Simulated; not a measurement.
CdGaH14O7F5, one structure, two calculations

Cell: a Materials Project structure (computed, not necessarily an observed phase).

```cif
data_CdGaH14O7F5
_symmetry_space_group_name_H-M 'P-1'
_symmetry_Int_Tables_number 2
_cell_length_a 5.9973
_cell_length_b 9.4761
_cell_length_c 10.1305
_cell_angle_alpha 107.836
_cell_angle_beta 102.011
_cell_angle_gamma 95.562
loop_
_atom_site_label
_atom_site_type_symbol
_atom_site_symmetry_multiplicity
_atom_site_Wyckoff_symbol
_atom_site_fract_x
_atom_site_fract_y
_atom_site_fract_z
Cd Cd 2 i 0.5756 0.3204 0.2492
Ga Ga 2 i 0.9436 0.1797 0.7514
H5 H 2 i 0.1035 0.4055 0.5881
H6 H 2 i 0.2083 0.0870 0.5760
H7 H 2 i 0.6174 0.8290 0.2679
H8 H 2 i 0.2600 0.5098 0.9245
H9 H 2 i 0.1970 0.5107 0.2493
H11 H 2 i 0.6044 0.8538 0.5797
H13 H 2 i 0.6692 0.3166 0.9761
H14 H 2 i 0.1677 0.3864 0.0955
H15 H 2 i 0.6750 0.6217 0.4710
H16 H 2 i 0.9709 0.7099 0.7469
H18 H 2 i 0.6693 0.9915 0.8815
H19 H 2 i 0.7565 0.9134 0.9953
H20 H 2 i 0.3710 0.7385 0.4858
H21 H 2 i 0.9231 0.1237 0.2348
O33 O 2 i 0.2403 0.4581 0.5728
O34 O 2 i 0.3664 0.0970 0.0913
O35 O 2 i 0.7846 0.5942 0.7993
O36 O 2 i 0.2258 0.1652 0.6715
O40 O 2 i 0.9188 0.2309 0.2854
O42 O 2 i 0.3459 0.6088 0.9349
O43 O 2 i 0.4829 0.2481 0.4399
F47 F 2 i 0.1416 0.6795 0.3479
F49 F 2 i 0.9587 0.9518 0.1463
F50 F 2 i 0.2230 0.9867 0.4163
F52 F 2 i 0.6607 0.1809 0.8180
F53 F 2 i 0.8960 0.6520 0.0845
```

One atom of each set is listed.

First run. The numbers come from a DFT calculation (PBE, plane waves and PAW, scalar-relativistic, 420 eV cutoff, Γ-centred 4×3×3 k-points, Fermi–Dirac smearing 0.02 eV).

```tsv
site	V_zz (10²¹ V/m²)	η
Cd	-1.59	0.56
Ga	1.50	0.36
H6	2.91	0.15
H18	3.82	0.14
O33	-14.20	0.65
O34	-15.64	0.59
O35	-11.97	0.82
O36	-14.36	0.48
O40	-12.40	0.74
O42	-14.74	0.60
O43	-11.46	0.86
F47	7.84	0.20
F50	10.20	0.40
F53	10.38	0.40
```

Second run. The same atoms and settings, except that the functional is r2SCAN and the cutoff is 500 eV.

Problem. Given the first result, estimate the second.

Solution. 

```
site    V_zz     η  change of V_zz
  Cd   -1.82  0.50           -0.23
  Ga    1.51  0.40           +0.01
  H6    2.82  0.15           -0.09
 H18    3.73  0.14           -0.09
 O33  -14.44  0.68           -0.24
 O34  -15.87  0.61           -0.23
 O35  -12.37  0.81           -0.40
 O36  -14.57  0.50           -0.21
 O40  -12.70  0.75           -0.30
 O42  -14.90  0.62           -0.16
 O43  -11.87  0.85           -0.41
 F47    7.72  0.18           -0.12
 F50    9.83  0.38           -0.37
 F53   10.01  0.37           -0.37
```

The largest change of V_zz is on O43, from -11.46 to -11.87. In per cent, |V_zz| changes by +15 on Cd, +1 on Ga, -3 to -2 on H, +1 to +4 on O, -4 to -2 on F (all sites that start above 0.5). The table leaves out 14 of the 28 sites, with |V_zz| up to 9.24; their tensors move by 0.28 at most along any direction. The statements above cover all sites.

Without spin–orbit coupling (the program notes it for Cd) the gradients can shift by some per cent, and by up to a factor of two, as the program warns. The lattice is static: at room temperature water may turn and average the couplings of its hydrogen.
For the second run: The largest force is 0.5 eV/Å, so the atoms aren't at the calculated equilibrium and relaxing them would move these values.

Of two timed runs behind this (inputs of 56 atoms), the shorter needed 4.4 min of wall time and the longer 8.4 min, on one thread of Arm Neoverse V1. Launch command: `dft run input.yaml --threads 1 --pin off --max-ram 3072MiB --backend cpu --events-out ev --progress --plain --runs-dir out`. The hosts were shared, so the times are rough. The program was a development build.
